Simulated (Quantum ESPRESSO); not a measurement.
# GaHO2 (Pmn2_1) in Quantum ESPRESSO: further runs, part 2 of 5

Quantum ESPRESSO 7.5. Earlier steps stand in the parts before.

## Step 3: Wannier functions, LDA

File pw.in:

```
&CONTROL
  calculation = 'scf'
  prefix = 'pwscf'
  outdir = './tmp'
  pseudo_dir = './pseudo'
  tprnfor = .true.
  tstress = .true.
  disk_io = 'low'
/
&SYSTEM
  ibrav = 0
  nat = 8
  ntyp = 3
  ecutwfc = 84
  nbnd = 36
  occupations = 'smearing'
  smearing = 'fd'
  degauss = 0.00367493
/
&ELECTRONS
  conv_thr = 1.6d-09
  electron_maxstep = 120
  mixing_beta = 0.5
/
ATOMIC_SPECIES
Ga    69.7230 Ga.upf
O     15.9990 O.upf
H      1.0080 H.upf
CELL_PARAMETERS angstrom
   2.9646530700    0.0000000000    0.0000000000
   0.0000000000    4.3335555800    0.0000000000
   0.0000000000    0.0000000000    4.9000694500
ATOMIC_POSITIONS crystal
Ga     0.0000000000    0.7752454800    0.0012510600
Ga     0.5000000000    0.2247545200    0.5012510600
O      0.5000000000    0.0088000100    0.8502560500
O      0.0000000000    0.9911999900    0.3502560500
O      0.5000000000    0.4950440100    0.1430453400
O      0.0000000000    0.5049559900    0.6430453400
H      0.0000000000    0.6949349600    0.5187475500
H      0.5000000000    0.3050650400    0.0187475500
K_POINTS automatic
5 4 4 0 0 0
```

File nscf.in:

```
&CONTROL
  calculation = 'nscf'
  prefix = 'pwscf'
  outdir = './tmp'
  pseudo_dir = './pseudo'
  disk_io = 'low'
/
&SYSTEM
  ibrav = 0
  nat = 8
  ntyp = 3
  ecutwfc = 84
  nbnd = 39
  occupations = 'smearing'
  smearing = 'fd'
  degauss = 0.00367493
  nosym = .true.
  noinv = .true.
/
&ELECTRONS
  conv_thr = 1d-09
  electron_maxstep = 120
  mixing_beta = 0.5
  diago_full_acc = .true.
/
ATOMIC_SPECIES
Ga    69.7230 Ga.upf
O     15.9990 O.upf
H      1.0080 H.upf
CELL_PARAMETERS angstrom
   2.9646530700    0.0000000000    0.0000000000
   0.0000000000    4.3335555800    0.0000000000
   0.0000000000    0.0000000000    4.9000694500
ATOMIC_POSITIONS crystal
Ga     0.0000000000    0.7752454800    0.0012510600
Ga     0.5000000000    0.2247545200    0.5012510600
O      0.5000000000    0.0088000100    0.8502560500
O      0.0000000000    0.9911999900    0.3502560500
O      0.5000000000    0.4950440100    0.1430453400
O      0.0000000000    0.5049559900    0.6430453400
H      0.0000000000    0.6949349600    0.5187475500
H      0.5000000000    0.3050650400    0.0187475500
K_POINTS crystal
80
  0.00000000   0.00000000   0.00000000 1.25000000e-02
  0.00000000   0.00000000   0.25000000 1.25000000e-02
  0.00000000   0.00000000   0.50000000 1.25000000e-02
  0.00000000   0.00000000   0.75000000 1.25000000e-02
  0.00000000   0.25000000   0.00000000 1.25000000e-02
  0.00000000   0.25000000   0.25000000 1.25000000e-02
[... 72 lines left out ...]
  0.80000000   0.75000000   0.50000000 1.25000000e-02
  0.80000000   0.75000000   0.75000000 1.25000000e-02
```

File pw2wan.in:

```
&INPUTPP
  prefix = 'pwscf'
  outdir = './tmp'
  seedname = 'w'
  write_mmn = .true.
  write_amn = .true.
/
```

File bands.in:

```
&CONTROL
  calculation = 'bands'
  prefix = 'pwscf'
  outdir = './tmp'
  pseudo_dir = './pseudo'
  disk_io = 'low'
/
&SYSTEM
  ibrav = 0
  nat = 8
  ntyp = 3
  ecutwfc = 84
  nbnd = 39
  occupations = 'smearing'
  smearing = 'fd'
  degauss = 0.00367493
/
&ELECTRONS
  conv_thr = 1d-08
  electron_maxstep = 120
  mixing_beta = 0.5
  diago_full_acc = .true.
/
ATOMIC_SPECIES
Ga    69.7230 Ga.upf
O     15.9990 O.upf
H      1.0080 H.upf
CELL_PARAMETERS angstrom
   2.9646530700    0.0000000000    0.0000000000
   0.0000000000    4.3335555800    0.0000000000
   0.0000000000    0.0000000000    4.9000694500
ATOMIC_POSITIONS crystal
Ga     0.0000000000    0.7752454800    0.0012510600
Ga     0.5000000000    0.2247545200    0.5012510600
O      0.5000000000    0.0088000100    0.8502560500
O      0.0000000000    0.9911999900    0.3502560500
O      0.5000000000    0.4950440100    0.1430453400
O      0.0000000000    0.5049559900    0.6430453400
H      0.0000000000    0.6949349600    0.5187475500
H      0.5000000000    0.3050650400    0.0187475500
K_POINTS crystal
112
  0.00000000   0.00000000   0.00000000 1
  0.04166700   0.00000000   0.00000000 1
  0.08333300   0.00000000   0.00000000 1
  0.12500000   0.00000000   0.00000000 1
  0.16666700   0.00000000   0.00000000 1
  0.20833300   0.00000000   0.00000000 1
[... 104 lines left out ...]
  0.50000000   0.50000000   0.42857100 1
  0.50000000   0.50000000   0.50000000 1
```

File w.win:

```
num_wann = 26
num_bands = 39
guiding_centres = true
dis_froz_max = 10.77
dis_num_iter = 600
dis_mix_ratio = 0.5
dis_conv_tol = 1.0d-9
num_iter = 400
conv_tol = 1.0d-9
conv_window = 4
num_print_cycles = 40
fermi_energy = 9.5732
bands_plot = true
write_hr = true
mp_grid = 5 4 4
begin projections
Ga: s;p
O: s;p
H: s
end projections
begin unit_cell_cart
ang
  2.9646530700   0.0000000000   0.0000000000
  0.0000000000   4.3335555800   0.0000000000
  0.0000000000   0.0000000000   4.9000694500
end unit_cell_cart
begin atoms_frac
Ga   0.0000000000   0.7752454800   0.0012510600
Ga   0.5000000000   0.2247545200   0.5012510600
O    0.5000000000   0.0088000100   0.8502560500
O    0.0000000000   0.9911999900   0.3502560500
O    0.5000000000   0.4950440100   0.1430453400
O    0.0000000000   0.5049559900   0.6430453400
H    0.0000000000   0.6949349600   0.5187475500
H    0.5000000000   0.3050650400   0.0187475500
end atoms_frac
begin kpoint_path
G   0.0000000000   0.0000000000   0.0000000000  X   0.5000000000   0.0000000000   0.0000000000
X   0.5000000000   0.0000000000   0.0000000000  S   0.5000000000   0.5000000000   0.0000000000
S   0.5000000000   0.5000000000   0.0000000000  Y   0.0000000000   0.5000000000   0.0000000000
Y   0.0000000000   0.5000000000   0.0000000000  G   0.0000000000   0.0000000000   0.0000000000
G   0.0000000000   0.0000000000   0.0000000000  Z   0.0000000000   0.0000000000   0.5000000000
Z   0.0000000000   0.0000000000   0.5000000000  U   0.5000000000   0.0000000000   0.5000000000
U   0.5000000000   0.0000000000   0.5000000000  R   0.5000000000   0.5000000000   0.5000000000
R   0.5000000000   0.5000000000   0.5000000000  T   0.0000000000   0.5000000000   0.5000000000
T   0.0000000000   0.5000000000   0.5000000000  Z   0.0000000000   0.0000000000   0.5000000000
Y   0.0000000000   0.5000000000   0.0000000000  T   0.0000000000   0.5000000000   0.5000000000
U   0.5000000000   0.0000000000   0.5000000000  X   0.5000000000   0.0000000000   0.0000000000
S   0.5000000000   0.5000000000   0.0000000000  R   0.5000000000   0.5000000000   0.5000000000
end kpoint_path
bands_num_points = 12
begin kpoints
  0.00000000   0.00000000   0.00000000
  0.00000000   0.00000000   0.25000000
  0.00000000   0.00000000   0.50000000
  0.00000000   0.00000000   0.75000000
  0.00000000   0.25000000   0.00000000
  0.00000000   0.25000000   0.25000000
[... 72 lines left out ...]
  0.80000000   0.75000000   0.50000000
  0.80000000   0.75000000   0.75000000
end kpoints
```

Potentials or basis: PseudoDojo 0.4.1 SR LDA standard.

Started as:

```
$ OMP_NUM_THREADS=1 pw.x -in pw.in > pw.out
$ OMP_NUM_THREADS=1 pw.x -in nscf.in > nscf.out
$ wannier90.x -pp w
$ OMP_NUM_THREADS=1 pw2wannier90.x -in pw2wan.in > pw2wan.out
$ wannier90.x w
$ OMP_NUM_THREADS=1 pw.x -in bands.in > bands.out
```

pw.out:

```text
This program is part of the open-source Quantum ESPRESSO suite
     for quantum simulation of materials; please cite
[... 9 lines left out ...]
     --------------------
     sticks:   dense  smooth     PW     G-vecs:    dense   smooth      PW
     Sum        1223    1223    353                44221    44221    6833

     Using Slab Decomposition

     bravais-lattice index     =            0
     lattice parameter (alat)  =       5.6024  a.u.
     unit-cell volume          =     424.8319 (a.u.)^3
     number of atoms/cell      =            8
     number of atomic types    =            3
     number of electrons       =        52.00
     number of Kohn-Sham states=           36
     kinetic-energy cutoff     =      84.0000  Ry
     charge density cutoff     =     336.0000  Ry
     scf convergence threshold =      1.6E-09
     mixing beta               =       0.5000
     number of iterations used =            8  plain     mixing
     Exchange-correlation= SLA  PW   NOGX NOGC
                           (   1   4   0   0   0   0   0)

     celldm(1)=   5.602382  celldm(2)=   0.000000  celldm(3)=   0.000000
     celldm(4)=   0.000000  celldm(5)=   0.000000  celldm(6)=   0.000000

     crystal axes: (cart. coord. in units of alat)
               a(1) = (   1.000000   0.000000   0.000000 )
               a(2) = (   0.000000   1.461741   0.000000 )
               a(3) = (   0.000000   0.000000   1.652831 )

     reciprocal axes: (cart. coord. in units 2 pi/alat)
               b(1) = (  1.000000  0.000000  0.000000 )
               b(2) = (  0.000000  0.684116  0.000000 )
               b(3) = (  0.000000  0.000000  0.605023 )

     PseudoPot. # 1 for Ga read from file:
     Ga.upf
     Pseudo is Norm-conserving + core correction, Zval = 13.0
     Generated using ONCVPSP code by D. R. Hamann
     Using radial grid of 1858 points,  6 beta functions with:
                l(1) =   0
                l(2) =   0
                l(3) =   1
                l(4) =   1
                l(5) =   2
                l(6) =   2

     PseudoPot. # 2 for O  read from file:
     O.upf
     Pseudo is Norm-conserving + core correction, Zval =  6.0
     Generated using ONCVPSP code by D. R. Hamann
     Using radial grid of  926 points,  5 beta functions with:
                l(1) =   0
                l(2) =   0
                l(3) =   1
                l(4) =   1
                l(5) =   2

     PseudoPot. # 3 for H  read from file:
     H.upf
     Pseudo is Norm-conserving, Zval =  1.0
     Generated using ONCVPSP code by D. R. Hamann
     Using radial grid of 1180 points,  3 beta functions with:
                l(1) =   0
                l(2) =   0
                l(3) =   1

     atomic species   valence    mass     pseudopotential
     Ga               13.00    69.72300     Ga( 1.00)
     O                 6.00    15.99900     O ( 1.00)
     H                 1.00     1.00800     H ( 1.00)

      4 Sym. Ops. (no inversion) found ( 2 have fractional translation)

   Cartesian axes

     site n.     atom                  positions (alat units)
         1        Ga     tau(   1) = (   0.0000000   1.1332083   0.0020678  )
         2        Ga     tau(   2) = (   0.5000000   0.3285329   0.8284831  )
         3        O      tau(   3) = (   0.5000000   0.0128633   1.4053293  )
         4        O      tau(   4) = (   0.0000000   1.4488779   0.5789139  )
         5        O      tau(   5) = (   0.5000000   0.7236262   0.2364297  )
         6        O      tau(   6) = (   0.0000000   0.7381150   1.0628450  )
         7        H      tau(   7) = (   0.0000000   1.0158151   0.8574018  )
         8        H      tau(   8) = (   0.5000000   0.4459261   0.0309865  )

     number of k points=    27  Fermi-Dirac smearing, width (Ry)=  0.0037
                       cart. coord. in units 2pi/alat
        k(    1) = (   0.0000000   0.0000000   0.0000000), wk =   0.0250000
        k(    2) = (   0.0000000   0.0000000   0.1512557), wk =   0.0500000
        k(    3) = (   0.0000000   0.0000000  -0.3025113), wk =   0.0250000
        k(    4) = (   0.0000000   0.1710289   0.0000000), wk =   0.0500000
        k(    5) = (   0.0000000   0.1710289   0.1512557), wk =   0.1000000
        k(    6) = (   0.0000000   0.1710289  -0.3025113), wk =   0.0500000
[... 19 lines left out ...]
        k(   26) = (   0.4000000  -0.3420578   0.1512557), wk =   0.1000000
        k(   27) = (   0.4000000  -0.3420578  -0.3025113), wk =   0.0500000

     Dense  grid:    44221 G-vectors     FFT dimensions: (  36,  48,  60)

     Initial potential from superposition of free atoms

     starting charge      51.9958, renormalised to      52.0000
     Starting wfcs are   36 randomized atomic wfcs

     Self-consistent Calculation

     iteration #  1     ecut=    84.00 Ry     beta= 0.50
     Davidson diagonalization with overlap
     ethr =  1.00E-02,  avg # of iterations =  4.0

     total energy              =    -439.78040404 Ry
     estimated scf accuracy    <       1.22585234 Ry
[... 57 lines left out ...]
     iteration # 10     ecut=    84.00 Ry     beta= 0.50
     Davidson diagonalization with overlap
     ethr =  3.65E-11,  avg # of iterations =  2.0

     End of self-consistent calculation

          k = 0.0000 0.0000 0.0000 (  5537 PWs)   bands (ev):

   -11.3069  -9.8228  -8.4613  -8.4282  -4.9650  -4.7707  -4.7260  -4.7250
    -4.7014  -4.5462  -4.5039  -4.4948  -4.4825  -3.8781   0.4244   2.4771
     2.7940   3.5416   5.2026   5.2223   6.9634   6.9967   7.6102   7.6154
     7.6606   7.8812  11.2653  15.5278  15.8620  17.1746  18.6839  20.4432
    20.6523  20.8703  21.3044  21.8060
[... 51 lines left out ...]
   -10.5076  -9.8723  -9.3843  -8.7404  -4.7886  -4.7510  -4.7304  -4.7253
    -4.5827  -4.5492  -4.5050  -4.4906  -4.4227  -4.1911   1.4236   1.7497
     2.9475   3.9800   5.7395   6.2201   6.3179   6.4898   7.0016   7.2470
     7.4820   7.6477  14.0389  14.0988  15.9847  16.1286  19.7573  19.9987
    21.0610  21.2229  22.1250  22.5685

          k = 0.0000-0.3421-0.3025 (  5496 PWs)   bands (ev):

   -10.1775 -10.1775  -9.0908  -9.0908  -4.8169  -4.8169  -4.7338  -4.7338
    -4.5608  -4.5608  -4.4918  -4.4918  -4.3499  -4.3499   1.9853   1.9853
     3.4381   3.4381   5.6807   5.6807   6.3541   6.3541   7.2566   7.2566
     7.2866   7.2866  14.5443  14.5443  16.2041  16.2041  19.9765  19.9765
    20.8929  20.8929  22.4400  22.4400
[... 59 lines left out ...]
   -10.3420  -9.8466  -9.1463  -8.6618  -4.7272  -4.7214  -4.6594  -4.6471
    -4.5756  -4.5645  -4.5150  -4.5123  -4.3870  -4.1007   1.5733   1.9383
     2.8600   3.4722   5.0502   5.0623   5.9415   6.0923   6.7022   7.0904
     7.3009   7.7348  14.6324  14.6481  17.1951  17.2696  19.2392  19.5086
    20.8049  21.0774  21.2907  21.4845

          k = 0.2000-0.3421-0.3025 (  5472 PWs)   bands (ev):

   -10.0675 -10.0675  -8.9412  -8.9412  -4.7211  -4.7211  -4.6509  -4.6509
    -4.5529  -4.5529  -4.5036  -4.5036  -4.3413  -4.3413   1.9899   1.9899
     2.9479   2.9479   5.5011   5.5011   6.0137   6.0137   6.5207   6.5207
     7.4761   7.4761  14.7826  14.7826  17.2404  17.2404  19.7843  19.7843
    20.5402  20.5402  21.1328  21.1328
[... 59 lines left out ...]
   -10.0328  -9.8601  -8.6786  -8.5252  -4.7094  -4.7069  -4.6438  -4.6348
    -4.5237  -4.5172  -4.4877  -4.4807  -4.1402  -3.9544   1.6021   1.9117
     2.4125   2.6134   4.2535   4.3116   5.1133   5.3090   6.9613   7.0444
     7.2651   7.5348  14.8889  14.9005  17.7509  17.8429  19.6736  19.7904
    20.5380  20.5824  21.3484  21.4050

          k = 0.4000-0.3421-0.3025 (  5520 PWs)   bands (ev):

    -9.9109  -9.9109  -8.6438  -8.6438  -4.6706  -4.6706  -4.5658  -4.5658
    -4.5265  -4.5265  -4.4718  -4.4718  -4.1594  -4.1594   1.4607   1.4607
     2.2256   2.2256   4.8641   4.8641   6.1186   6.1186   6.3750   6.3750
     7.3929   7.3929  14.4609  14.4609  17.4663  17.4663  20.1206  20.1207
    20.6473  20.6473  21.2685  21.2685

     the Fermi energy is     9.9903 ev

!    total energy              =    -440.15791206 Ry
     estimated scf accuracy    <          4.0E-10 Ry
     smearing contrib. (-TS)   =      -0.00000000 Ry
     internal energy E=F+TS    =    -440.15791206 Ry

     The total energy is F=E-TS. E is the sum of the following terms:
     one-electron contribution =    -130.71621823 Ry
     hartree contribution      =     110.29909040 Ry
     xc contribution           =    -117.15985520 Ry
     ewald contribution        =    -302.58092902 Ry

     convergence has been achieved in  10 iterations

     Forces acting on atoms (cartesian axes, Ry/au):

     atom    1 type  1   force =    -0.00000000    0.00103579    0.00063511
     atom    2 type  1   force =     0.00000000   -0.00103579    0.00063511
     atom    3 type  2   force =     0.00000000   -0.00117020    0.00312496
     atom    4 type  2   force =     0.00000000    0.00117020    0.00312496
     atom    5 type  2   force =     0.00000000    0.01796958    0.00813901
     atom    6 type  2   force =     0.00000000   -0.01796958    0.00813901
     atom    7 type  3   force =     0.00000000    0.01510468   -0.01189907
     atom    8 type  3   force =     0.00000000   -0.01510468   -0.01189907

     Total force =     0.039281     Total SCF correction =     0.000016

     Computing stress (Cartesian axis) and pressure

          total   stress  (Ry/bohr**3)                   (kbar)     P=      -59.34
  -0.00045293   0.00000000   0.00000000          -66.63        0.00        0.00
   0.00000000  -0.00038084   0.00000000            0.00      -56.02        0.00
   0.00000000   0.00000000  -0.00037648            0.00        0.00      -55.38

=------------------------------------------------------------------------------=
   JOB DONE.
=------------------------------------------------------------------------------=
```

Run time: 14 min. Hardware: 1 thread of Arm Neoverse V1, shared host; peak memory 0.42 GiB.

The run converged, but a check on its numbers failed (symmetry, net force, bounds or a known fault of this set-up), so they aren't taken as properties of the crystal.

Caveat: the k mesh is coarse (spacing up to 0.42 Å⁻¹), so the values aren't converged; the set of functions is too small for the bands in its window; the Wannier minimisation didn't converge.

(Continued in part 3 of 5.)
